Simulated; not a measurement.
Superlattices of relaxed bulk Mg2Ge (Fm-3m, 21.48 Å³/atom, gap on the mesh 0.08 eV) and Mg2Sn in the same structure; m/n counts planes of the exchanged element, first for Mg2Ge. Cell and atoms are relaxed, and the formation energy counts from both relaxed end members.

The calculation used DFT PBEsol, scalar-relativistic, plane waves, PAW.

Plane waves to 420 eV, a k mesh through Γ of 8×8×4 on the computed 12-atom cell and Gaussian smearing (0.10 eV); no spin polarisation.

Start (3/1 along [001]):

```
CELL_PARAMETERS angstrom
4.56779 0.00000 0.00000
0.00000 4.56779 0.00000
0.00000 0.00000 12.91967
ATOMIC_POSITIONS crystal
Mg 0.00000 0.50000 0.37500
Ge 0.00000 0.00000 0.00000
Mg 0.00000 0.50000 0.12500
Ge 0.50000 0.50000 0.25000
Mg 0.50000 0.00000 0.12500
Mg 0.50000 0.00000 0.37500
Mg 0.00000 0.50000 0.87500
Ge 0.00000 0.00000 0.50000
Mg 0.00000 0.50000 0.62500
Sn 0.50000 0.50000 0.75000
Mg 0.50000 0.00000 0.62500
Mg 0.50000 0.00000 0.87500
```

Problem. What does the relaxation give?

Solution. The free energy falls by 11 meV/atom.

* formation energy (meV/atom): 10.8
* volume (Å³/atom): 22.49
* gap on the mesh (eV): 0

Relaxed structure:
```yaml
crystal:
  lattice:
    - [4.56345, 0.00000, 0.00000]
    - [0.00000, 4.56345, 0.00000]
    - [0.00000, 0.00000, 12.95850]
  atoms:
    - { symbol: Mg, position: [0.00000, 0.50000, 0.37209] }
    - { symbol: Ge, position: [0.00000, 0.00000, 0.00603] }
    - { symbol: Mg, position: [0.00000, 0.50000, 0.12791] }
    - { symbol: Ge, position: [0.50000, 0.50000, 0.25000] }
    - { symbol: Mg, position: [0.50000, 0.00000, 0.12791] }
    - { symbol: Mg, position: [0.50000, 0.00000, 0.37209] }
    - { symbol: Mg, position: [0.00000, 0.50000, 0.88331] }
    - { symbol: Ge, position: [0.00000, 0.00000, 0.49397] }
    - { symbol: Mg, position: [0.00000, 0.50000, 0.61669] }
    - { symbol: Sn, position: [0.50000, 0.50000, 0.75000] }
    - { symbol: Mg, position: [0.50000, 0.00000, 0.61669] }
    - { symbol: Mg, position: [0.50000, 0.00000, 0.88331] }
```

Small energy differences in metals hang on the k mesh (about 10 mJ/m² or 1 to 2 meV/atom on the mesh of the relaxation).

Time: 51 s on 2 threads of AMD EPYC 9R45 96-Core Processor (Zen 5) (shared host), peak memory 1.1 GiB.

The bands only touch here, so at this level the crystal is a zero-gap semiconductor or semimetal, not an ordinary metal; spin–orbit coupling, left out, can open or move such a gap.